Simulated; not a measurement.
ZrB2: band structure with r2SCAN

Crystal: ZrB2.

```
Zr B
1.0
     3.17000    0.00000    0.00000
    -1.58500    2.74530    0.00000
     0.00000    0.00000    3.53300
Zr B
1 2
Direct
  0.00000 0.00000 0.00000
  0.66667 0.33333 0.50000
  0.33333 0.66667 0.50000
```

```yaml
Program: an electronic-structure code
Task: band structure
Functional: r2SCAN
Potentials_or_basis: all-electron LAPW, scalar-relativistic
Cutoff: 255 eV (chosen from the basis error)
Basis_error_allowed: 0.002 eV/atom
k_mesh: 10 × 10 × 8
Occupations: fermi-dirac, width 0.05 eV
Spin: no spin polarisation
```

```json
{
  "Pressure": "0.8 GPa",
  "Band gap along the path": "none (metal or under the smearing width)"
}
```

Stress tensor (GPa, compression positive):
```
-0.04  0.00  0.00
 0.00 -0.04  0.00
 0.00  0.00  2.47
```

Levels at the corners of the path, in eV from the Fermi level:
| point | band 18 | band 19 | band 20 | band 21 | band 22 | band 23 |
| --- | --- | --- | --- | --- | --- | --- |
| Γ | -2.71 | -2.60 | -2.53 | 3.68 | 3.68 | 4.51 |
| M | -4.06 | -3.22 | -2.72 | 2.37 | 2.52 | 5.21 |
| K | -7.19 | -2.54 | -2.54 | 1.68 | 1.68 | 3.43 |
| Γ | -2.71 | -2.60 | -2.53 | 3.68 | 3.68 | 4.51 |
| A | -0.98 | -0.98 | 0.44 | 0.44 | 0.92 | 0.92 |
| L | -4.82 | -4.31 | -2.19 | 4.05 | 4.28 | 5.59 |
| H | -5.20 | -2.85 | -2.85 | 4.39 | 6.35 | 6.35 |
| A | -0.98 | -0.98 | 0.44 | 0.44 | 0.92 | 0.92 |

Run time: 2.9 s on 2 threads of AMD EPYC 9R45 96-Core Processor (Zen 5) (shared host), peak memory 0.41 GiB.
